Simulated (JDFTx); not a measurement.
# AlAs (F-43m) in JDFTx: settings compared

One crystal, AlAs, is run at these levels: PBE+D3, PBE; tasks: relaxation of cell and atoms, single point.

Program: JDFTx 1.7.0 (patched build). These are calculated values, not measurements. Logs are shortened: lines on timing, memory, paths and dates and some standing lists are left out, and cuts for length are marked. The log counts tension as positive stress, the text compression.

## 1. The crystal as given

It takes space group F-43m (No. 216, cubic). Conventional cell: a = 5.661 Å, b = 5.661 Å, c = 5.661 Å, α = 90.00°, β = 90.00°, γ = 90.00°. Around As (site symmetry -43m) lie 4 Al at 2.45 Å. Al (site symmetry -43m) is surrounded by 4 As at 2.45 Å.

## 2. Relaxation of cell and atoms, PBE+D3

AlAs.in reads:

```
lattice \
    0.0000000000     2.8304000000     2.8304000000 \
    2.8304000000     0.0000000000     2.8304000000 \
    2.8304000000     2.8304000000     0.0000000000
latt-scale 1.889726124626 1.889726124626 1.889726124626
coords-type Lattice
ion As     0.7500000000     0.7500000000     0.7500000000 1
ion Al     0.0000000000     0.0000000000     0.0000000000 1

ion-species pseudo/As.upf
ion-species pseudo/Al.upf
elec-cutoff 42 336
elec-ex-corr gga-PBE
van-der-waals D3
kpoint-folding 8 8 8
elec-smearing Fermi 0.0018374661
elec-n-bands 15
electronic-SCF nIterations 100 energyDiffThreshold 1e-09
electronic-minimize nIterations 30 energyDiffThreshold 1e-7
forces-output-coords Cartesian
lattice-minimize nIterations 40 energyDiffThreshold 1e-6

dump-name run.$VAR
dump End Ecomponents EigStats BandEigs Kpoints Forces Stress ElecDensity Dtot KEdensity
```

Potentials or basis: PseudoDojo-SR-PBE-0.5-standard.

Launch:

```sh
> jdftx -c 1 -i AlAs.in -o AlAs.out
```

The program printed:

```text
*************** JDFTx 1.7.0 (patched build) ***************

Input parsed successfully to the following command list (including defaults):
[... the input with its defaults ...]

---------- Setting up symmetries ----------

Found 48 point-group symmetries of the bravais lattice
Found 24 space-group symmetries with basis
Applied RMS atom displacement 0 bohrs to make symmetries exact.

---------- Initializing the Grid ----------
R =
[            0      5.34868      5.34868  ]
[      5.34868            0      5.34868  ]
[      5.34868      5.34868            0  ]
unit cell volume = 306.034
G =
[  -0.587358   0.587358   0.587358  ]
[   0.587358  -0.587358   0.587358  ]
[   0.587358   0.587358  -0.587358  ]
Minimum fftbox size, Smin = [  64  64  64  ]
Chosen fftbox size, S = [  64  64  64  ]

---------- Initializing tighter grid for wavefunction operations ----------
R =
[            0      5.34868      5.34868  ]
[      5.34868            0      5.34868  ]
[      5.34868      5.34868            0  ]
unit cell volume = 306.034
G =
[  -0.587358   0.587358   0.587358  ]
[   0.587358  -0.587358   0.587358  ]
[   0.587358   0.587358  -0.587358  ]
Minimum fftbox size, Smin = [  48  48  48  ]
Chosen fftbox size, S = [  48  48  48  ]

---------- Exchange Correlation functional ----------
Initalized PBE GGA exchange.
Initalized PBE GGA correlation.

---------- Setting up pseudopotentials ----------
Width of ionic core gaussian charges (only for fluid interactions / plotting) set to 0

Reading pseudopotential file 'pseudo/As.upf':
  'As' pseudopotential, 'PBE' functional
  Generated using ONCVPSP code by D. R. Hamann
  15 valence electrons, 3 orbitals, 6 projectors, 1001 radial grid points, with lMax = 2
    3D    l: 2   occupation: 10.0   eigenvalue: -1.493697
    4S    l: 0   occupation:  2.0   eigenvalue: -0.532653
    4P    l: 1   occupation:  3.0   eigenvalue: -0.190913
  Core radius for overlap checks: 1.74 bohrs.

Reading pseudopotential file 'pseudo/Al.upf':
  'Al' pseudopotential, 'PBE' functional
  Generated using ONCVPSP code by D. R. Hamann
  3 valence electrons, 2 orbitals, 6 projectors, 1001 radial grid points, with lMax = 2
    3S    l: 0   occupation:  2.0   eigenvalue: -0.284914
    3P    l: 1   occupation:  1.0   eigenvalue: -0.099668
  Core radius for overlap checks: 1.74 bohrs.

Initialized 2 species with 2 total atoms.

Folded 1 k-points by 8x8x8 to 512 k-points.

---------- Setting up k-points, bands, fillings ----------
Adding inversion symmetry to k-mesh for non-inversion-symmetric unit cell.
Reduced to 29 k-points under symmetry.
Computing the number of bands and number of electrons
Calculating initial fillings.
nElectrons:  18.000000   nBands: 15   nStates: 29

----- Setting up reduced wavefunction bases (one per k-point) -----
average nbasis = 3978.213 , ideal nbasis = 3978.671

Initializing DFT-D3 calculator:
	Parameters set for gga-PBE functional
	s6:  1.000  s_r6:  1.217
	s8:  0.722  s_r8:  1.000
	Per-atom parameters loaded for:
	As:  sqrtQ[a0]:  5.067  Rcov[a0]:  2.173  CN: [ 0.00 0.99 1.98 2.97 ]
	Al:  sqrtQ[a0]:  5.652  Rcov[a0]:  2.135  CN: [ 0.00 0.96 1.93 2.91 ]

---------- Setting up ewald sum ----------
Optimum gaussian width for ewald sums = 2.429278 bohr.
Real space sum over 1331 unit cells with max indices [  5  5  5  ]
Reciprocal space sum over 2197 terms with max indices [  6  6  6  ]

Computing DFT-D3 correction:
# coordination-number As 4.257
# coordination-number Al 4.204
# diagonal-C6 As 224.29
# diagonal-C6 Al 153.59
EvdW_6 =   -0.006041
EvdW_8 =   -0.008618

---------- Allocating electronic variables ----------
Initializing wave functions:  linear combination of atomic orbitals
Note: number of bands (15) exceeds available atomic orbitals (13)
As pseudo-atom occupations:   s ( 2 )  p ( 3 )  d ( 10 )
Al pseudo-atom occupations:   s ( 2 )  p ( 1 )
	FillingsUpdate:  mu: +0.300000000  nElectrons: 18.000000
LCAOMinimize: Iter:   0  F: -98.0246792916004921  |grad|_K:  2.087e-03  alpha:  1.000e+00
	FillingsUpdate:  mu: +0.289359541  nElectrons: 18.000000
LCAOMinimize: Iter:   1  F: -98.0323780905716688  |grad|_K:  3.852e-05  alpha:  5.231e-01  linmin: -3.111e-01  cgtest:  7.946e-01
LCAOMinimize: Encountered beta<0, resetting CG.
	FillingsUpdate:  mu: +0.289190199  nElectrons: 18.000000
LCAOMinimize: Iter:   2  F: -98.0323811246323373  |grad|_K:  1.028e-05  alpha:  6.269e-01  linmin:  9.116e-05  cgtest:  1.463e-03
	FillingsUpdate:  mu: +0.289239038  nElectrons: 18.000000
LCAOMinimize: Iter:   3  F: -98.0323814076912612  |grad|_K:  3.554e-07  alpha:  8.211e-01  linmin: -1.867e-03  cgtest:  2.144e-02
	FillingsUpdate:  mu: +0.289237962  nElectrons: 18.000000
LCAOMinimize: Iter:   4  F: -98.0323814080857687  |grad|_K:  2.013e-08  alpha:  9.570e-01  linmin:  2.374e-03  cgtest: -2.031e-02
LCAOMinimize: Converged (|Delta F|<1.000000e-06 for 2 iters).

--------- Lattice Minimization ---------

Computing DFT-D3 correction:
# coordination-number As 4.257
# coordination-number Al 4.204
# diagonal-C6 As 224.29
# diagonal-C6 Al 153.59
EvdW_6 =   -0.006041
EvdW_8 =   -0.008618
[... 66 lines left out ...]
# Energy components:
   Eewald =      -53.5193630217701184
       EH =       37.4568344565477602
     Eloc =      -92.6617472013354444
      Enl =      -51.8497754509056250
     EvdW =       -0.0146590367955844
      Exc =      -24.8543803441440758
 Exc_core =       10.3520512084369241
       KE =       77.0086085835565939
-------------------------------------
     Etot =      -98.0824308064095760
       TS =        0.0000000004481189
-------------------------------------
        F =      -98.0824308068577011

LatticeMinimize: Iter:   0  F: -98.082430806857701  |grad|_K:  3.388e-03

#--- Lowdin population analysis ---
# oxidation-state As -0.275
# oxidation-state Al +0.328

Computing DFT-D3 correction:
# coordination-number As 4.256
# coordination-number Al 4.203
# diagonal-C6 As 224.29
# diagonal-C6 Al 153.59
EvdW_6 =   -0.006036
EvdW_8 =   -0.008611
[... 18 lines left out ...]
Computing DFT-D3 correction:
# coordination-number As 4.256
# coordination-number Al 4.203
# diagonal-C6 As 224.29
# diagonal-C6 Al 153.59
EvdW_6 =   -0.006036
EvdW_8 =   -0.008611
LatticeMinimize: 	Wolfe criterion not satisfied: alpha: 1  (E-E0)/|gdotd0|: -0.974228  gdotd/gdotd0: 0.949218 (taking cubic step)

Computing DFT-D3 correction:
# coordination-number As 4.253
# coordination-number Al 4.200
# diagonal-C6 As 224.29
# diagonal-C6 Al 153.59
EvdW_6 =   -0.006028
EvdW_8 =   -0.008596
[... 254 lines left out ...]
Computing DFT-D3 correction:
# coordination-number As 4.226
# coordination-number Al 4.176
# diagonal-C6 As 224.29
# diagonal-C6 Al 153.59
EvdW_6 =   -0.005954
EvdW_8 =   -0.008475
LatticeMinimize: 	Wolfe criterion not satisfied: alpha: 1  (E-E0)/|gdotd0|: 2.32984  gdotd/gdotd0: -4.54836 (taking cubic step)

Computing DFT-D3 correction:
# coordination-number As 4.226
# coordination-number Al 4.176
# diagonal-C6 As 224.29
# diagonal-C6 Al 153.59
EvdW_6 =   -0.005954
EvdW_8 =   -0.008475
[... 45 lines left out ...]
   Eewald =      -53.2145293414645764
       EH =       37.6479129983516216
     Eloc =      -93.1443266580757836
      Enl =      -51.8596208638536709
     EvdW =       -0.0144289120625833
      Exc =      -24.8458398012455426
 Exc_core =       10.3520512162880429
       KE =       76.9962379177451339
-------------------------------------
     Etot =      -98.0825434443173663
       TS =        0.0000000003429829
-------------------------------------
        F =      -98.0825434446603452

LatticeMinimize: Iter:   4  F: -98.082543444660345  |grad|_K:  3.770e-06  alpha:  1.178e-01  linmin:  1.000e+00
LatticeMinimize: Converged (|Delta F|<1.000000e-06 for 2 iters).

#--- Lowdin population analysis ---
# oxidation-state As -0.273
# oxidation-state Al +0.326

Dumping 'run.eigStats' ...
	eMin: -1.034315 at state 20 ( [ +0.000000 +0.500000 +0.500000 ] spin 0 )
	HOMO: +0.231965 at state 0 ( [ +0.000000 +0.000000 +0.000000 ] spin 0 )
	mu  : +0.259241
	LUMO: +0.285935 at state 20 ( [ +0.000000 +0.500000 +0.500000 ] spin 0 )
	eMax: +0.693712 at state 20 ( [ +0.000000 +0.500000 +0.500000 ] spin 0 )
	HOMO-LUMO gap: +0.053970
	Optical gap  : +0.070254 at state 0 ( [ +0.000000 +0.000000 +0.000000 ] spin 0 )
Done!
[note: mu as printed may lie anywhere between the filled and the empty levels]
```

Run time: 3.3 min. Hardware: 1 thread of Intel Xeon Platinum 8375C at 2.90GHz (Ice Lake), shared host; peak memory 0.16 GiB.

What came out:

* Free energy: -2668.9620 eV
* Relaxed volume: 23.07 Å³/atom
* Relaxed cell: a = 4.026 Å, b = 4.026 Å, c = 4.026 Å, α = 60.00°, β = 60.00°, γ = 60.00°
* Space group after relaxing (to 0.05 Å): F-43m (No. 216)
* Energy gained by relaxing: 1.5 meV/atom
* Ionic steps: 5
* Pressure after relaxing: 0.0 GPa
* Band gap on the k mesh: 1.47 eV, indirect (least direct gap 1.91 eV)
* Loewdin charges: As -0.27; Al +0.33 e

Step by step:
| step | energy change (eV) | largest force (eV/Å) | pressure (GPa) | volume (Å³) |
| --- | --- | --- | --- | --- |
| 1 | 0.0000 | 0.0000 | 1.27 | 45.35 |
| 2 | -0.0009 | 0.0000 | 1.07 | 45.47 |
| 3 | -0.0031 | 0.0000 | 0.03 | 46.11 |
| 4 | -0.0031 | 0.0000 | 0.00 | 46.13 |
| 5 | -0.0031 | 0.0000 | 0.00 | 46.13 |

Final structure:
```
As Al
1.0
     0.00000    2.84661    2.84661
     2.84661    0.00000    2.84661
     2.84661    2.84661    0.00000
As Al
1 1
Direct
  0.75000 0.75000 0.75000
  0.00000 0.00000 0.00000
```

## 3. Single point, PBE, spin-orbit coupling, no magnetisation

AlAs.in reads:

```
lattice \
    0.0000000000     5.3486808231     5.3486808231 \
    5.3486808231     0.0000000000     5.3486808231 \
    5.3486808231     5.3486808231     0.0000000000
coords-type Lattice
ion As     0.7500000000     0.7500000000     0.7500000000 1
ion Al     0.0000000000     0.0000000000     0.0000000000 1

ion-species pseudo/As.upf
ion-species pseudo/Al.upf
elec-cutoff 42 336
elec-ex-corr gga-PBE
kpoint-folding 8 8 8
elec-smearing Fermi 0.0018374661
elec-n-bands 30
spintype spin-orbit
electronic-SCF nIterations 100 energyDiffThreshold 1e-08
electronic-minimize nIterations 30 energyDiffThreshold 1e-7
converge-empty-states yes
forces-output-coords Cartesian

dump-name run.$VAR
dump End Ecomponents EigStats BandEigs Kpoints Forces Stress ElecDensity Dtot
```

Potentials or basis: PseudoDojo-FR-PBE-0.4-standard.

Launch:

```sh
> jdftx -c 1 -i AlAs.in -o AlAs.out
```

Run time: 3.1 min. Hardware: 1 thread of Intel Xeon 6975P-C (Granite Rapids), shared host; peak memory 0.29 GiB.

Results (log left out):

| Quantity | Value |
| --- | --- |
| Free energy | -2668.0425 eV |
| Pressure | 2.6 GPa |
| Band gap on the k mesh | 1.34 eV, indirect (least direct gap 1.95 eV) |
| Loewdin charges | As -0.28; Al +0.33 e |

Levels at points of the mesh, in eV from the valence-band top:
```
           k point  band 16  band 17  band 18  band 19  band 20  band 21
(0.00, 0.00, 0.00)     0.00     0.00     0.00     1.95     1.95     4.18
(0.00, 0.00, 0.50)    -1.01    -0.84    -0.84     2.05     2.05     4.58
(0.00, 0.50, 0.50)    -2.33    -2.21    -2.21     1.34     1.34     2.20
```

Caveat: the empty levels aren't tightly converged.
